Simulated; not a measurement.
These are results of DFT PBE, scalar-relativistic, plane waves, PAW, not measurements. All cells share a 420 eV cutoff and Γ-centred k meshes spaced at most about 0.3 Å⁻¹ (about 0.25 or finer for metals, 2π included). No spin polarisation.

Temperature and zero-point effects are left out.

Two relaxed structures of BPd3:

1.

```cif
data_structure
_symmetry_space_group_name_H-M 'P4/mmm'
_symmetry_Int_Tables_number 123
_cell_length_a 4.3271
_cell_length_b 4.3271
_cell_length_c 2.8818
_cell_angle_alpha 90.000
_cell_angle_beta 90.000
_cell_angle_gamma 90.000
_cell_volume 53.96
loop_
_atom_site_label
_atom_site_type_symbol
_atom_site_symmetry_multiplicity
_atom_site_Wyckoff_symbol
_atom_site_fract_x
_atom_site_fract_y
_atom_site_fract_z
_atom_site_occupancy
B1 B 1 a 0.00000 0.00000 0.00000 1
Pd1 Pd 1 c 0.50000 0.50000 0.00000 1
Pd2 Pd 2 e 0.50000 0.00000 0.50000 1
```

2.

```cif
data_structure
_symmetry_space_group_name_H-M 'P6/mmm'
_symmetry_Int_Tables_number 191
_cell_length_a 4.2665
_cell_length_b 4.2665
_cell_length_c 4.0024
_cell_angle_alpha 90.000
_cell_angle_beta 90.000
_cell_angle_gamma 120.000
_cell_volume 63.10
loop_
_atom_site_label
_atom_site_type_symbol
_atom_site_symmetry_multiplicity
_atom_site_Wyckoff_symbol
_atom_site_fract_x
_atom_site_fract_y
_atom_site_fract_z
_atom_site_occupancy
B1 B 1 a 0.00000 0.00000 0.00000 1
Pd1 Pd 1 b 0.00000 0.00000 0.50000 1
Pd2 Pd 2 c 0.33333 0.66667 0.00000 1
```

Question: Which form is favoured at zero pressure, and by what margin per atom?

Answer: Cell 2 is lower, by 88 meV/atom. Cell 1 has B and Pd ordered on bcc sites, space group P4/mmm (No. 123), 13.5 Å³/atom and no gap on its mesh; cell 2 has space group P6/mmm (No. 191), 15.8 Å³/atom and no gap. Counting Pd atoms around B (those within 1.25 times the shortest such distance or 1.15 times the sum of covalent radii; a plus sign parts nearer from farther groups), cell 1 has B 8+4 and cell 2 has B 2+6. The lower one is the more open, so pressure narrows the difference. Even the lower one lies +0.37 eV/atom against the reference forms of the elements (uncorrected), so neither is stable at this level. Both come from invented guesses. The lowest form computed isn't among them: it has space group Pnma (No. 62), 13.0 Å³/atom, is reached from a cell as deposited in COD and lies 0.63 eV/atom below the best shown.

Cells relaxed within their symmetry can be saddle points. Some types were kept out of the candidates beforehand, so the set may lack a known form.
